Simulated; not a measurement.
# Contact densities of AgI against volume

```yaml
crystal:
  lattice:
    - [4.58000, 0.00000, 0.00000]
    - [0.00000, 4.58000, 0.00000]
    - [0.00000, 0.00000, 6.00000]
  atoms:
    - { symbol: Ag, position: [0.00000, 0.00000, 0.00000] }
    - { symbol: Ag, position: [0.50000, 0.50000, 0.00000] }
    - { symbol: I, position: [0.50000, 0.00000, 0.30000] }
    - { symbol: I, position: [0.00000, 0.50000, 0.70000] }
```

Atom numbers follow the list: Ag1, Ag2, I3, I4.

The geometry is COD entry 1509387, unchecked; take it as a test cell.

Spin–orbit coupling is left out, though it moves levels of the heavy atoms by tenths of an eV or more.

Level of theory: DFT, LDA, all-electron PAW with datasets made for the crystal, scalar-relativistic.

Numerical set-up: a Γ-centred 6×6×5 k mesh, Fermi–Dirac smearing of 0.02 eV, cutoff 240 eV (chosen by the program for this cell), no spin polarisation.

The contact density is the mean electron density over the nuclear volume; its changes set Mössbauer isomer shifts. Changes below are taken from the unscaled cell, where it is 944489 e/Å³ at Ag1, 1.59744e+06 e/Å³ at I3.

```json
{"V/V(cell)": "0.9400", "P (GPa)": "-2.0", "Δρ(0) Ag1 (e/Å³)": "4.60", "Δρ(0) I3 (e/Å³)": "-1.29"}
{"V/V(cell)": "0.9600", "P (GPa)": "-2.8", "Δρ(0) Ag1 (e/Å³)": "?", "Δρ(0) I3 (e/Å³)": "-0.86"}
{"V/V(cell)": "0.9800", "P (GPa)": "-3.5", "Δρ(0) Ag1 (e/Å³)": "1.46", "Δρ(0) I3 (e/Å³)": "-0.42"}
{"V/V(cell)": "0.9900", "P (GPa)": "-3.8", "Δρ(0) Ag1 (e/Å³)": "0.72", "Δρ(0) I3 (e/Å³)": "-0.20"}
{"V/V(cell)": "1.0000", "P (GPa)": "-4.0", "Δρ(0) Ag1 (e/Å³)": "0.00", "Δρ(0) I3 (e/Å³)": "0.00"}
{"V/V(cell)": "1.0100", "P (GPa)": "-4.3", "Δρ(0) Ag1 (e/Å³)": "-0.70", "Δρ(0) I3 (e/Å³)": "0.20"}
{"V/V(cell)": "1.0200", "P (GPa)": "-4.5", "Δρ(0) Ag1 (e/Å³)": "-1.40", "Δρ(0) I3 (e/Å³)": "0.38"}
{"V/V(cell)": "1.0400", "P (GPa)": "-5.0", "Δρ(0) Ag1 (e/Å³)": "?", "Δρ(0) I3 (e/Å³)": "?"}
{"V/V(cell)": "1.0600", "P (GPa)": "-5.3", "Δρ(0) Ag1 (e/Å³)": "-4.01", "Δρ(0) I3 (e/Å³)": "1.07"}
```

Problem. What belongs in the row "1.0400", column "Δρ(0) Ag1 (e/Å³)"?

Solution. -2.73.

Problem. Fill in "Δρ(0) I3 (e/Å³)" for the row "1.0400".

Solution. 0.74.

Problem. Fill in "Δρ(0) Ag1 (e/Å³)" for the row "0.9600".

Solution. 2.98.

The datasets are made afresh for each cell, so very small changes are uncertain. Scalar relativity leaves out the p1/2 density at heavy nuclei.

Cost: 9 timed runs behind this (inputs of 4 atoms) took 12 to 40 s of wall time each (median 14 s), on one thread of Arm Neoverse V1 or Intel Xeon Platinum 8259CL (Skylake/Cascade Lake). Launch command: `dft run input.yaml --threads 1 --pin off --max-ram 4096MiB --backend cpu --events-out ev --progress --plain --runs-dir out`. The hosts were shared, so the times are rough. The program was a development build.
